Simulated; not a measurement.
Runs of the program on LuNiC2. The structure is orthorhombic, space group Amm2 (No. 38). The conventional cell has a = 3.448 Å, b = 4.457 Å, c = 5.914 Å, α = 90.00°, β = 90.00°, γ = 90.00°. Lu (site symmetry mm2) has 8 C at 2.56 to 2.60 Å and 6 Ni at 2.88 to 2.89 Å as nearest neighbours. Around Ni (site symmetry mm2) lie 4 C at 1.91 to 1.96 Å. C (site symmetry m) is surrounded by 1 C at 1.37 Å. The cell is a database's computed one.

```csv
task,level,cell,k mesh,atoms under strain,gap on the mesh (eV),pressure (GPa),moment (μB),relaxed volume (Å³/atom)
phonons,PBEsol,as given,6 × 6 × 6,-,none,-,0.00,-
relaxation of cell and atoms,revPBE+D4,relaxed,8 × 8 × 8,-,-,0.0,0.00,11.31
elastic constants,PBEsol,as given,6 × 6 × 6,relaxed,none,-2.5,0.00,-
relaxation of cell and atoms,revPBE+D3(BJ),relaxed,8 × 8 × 8,-,-,0.0,0.00,(a)
```

Alike in all rows: potentials or basis built-in PAW; spin collinear, ferromagnetic start; cutoff (eV) 420; smearing fermi-dirac 0.05 eV.

Task: Fill in the values left out.

Result: (a) 11.22.

Caveats: spin-orbit coupling is left out, which moves the levels of the heavy elements; the PAW data sets come from PBE, with cores solved anew for the run's functional, which leaves a small shift of forces and pressure; the plane-wave basis is chosen anew once the cell has moved, so the energies of steps on either side of that aren't comparable (some runs); the starting moments weren't kept (some runs); elastic constants of metals need much finer meshes, so these are rough (some runs).

A k mesh can miss the band edges, and the runs leave out spin-orbit coupling on Lu.

A gap of «none» marks a metal or a gap under the smearing width.

Wall times: revPBE+D4 cell relaxation (4 atoms), 2.2 min; revPBE+D3(BJ) cell relaxation (4 atoms), 2.4 min; PBEsol phonon run, 2.5 min; PBEsol elastic-constant run (4 atoms), 4.8 min. They ran on 2 threads of Intel Xeon Platinum 8259CL (Skylake/Cascade Lake). Launch command: `dft run input.yaml --threads 2 --pin off --max-ram 5632MiB --backend cpu --events-out ev --progress --plain --runs-dir out`. This isn't a like-for-like benchmark. The hosts were shared, so the times are rough. The program was a development build.
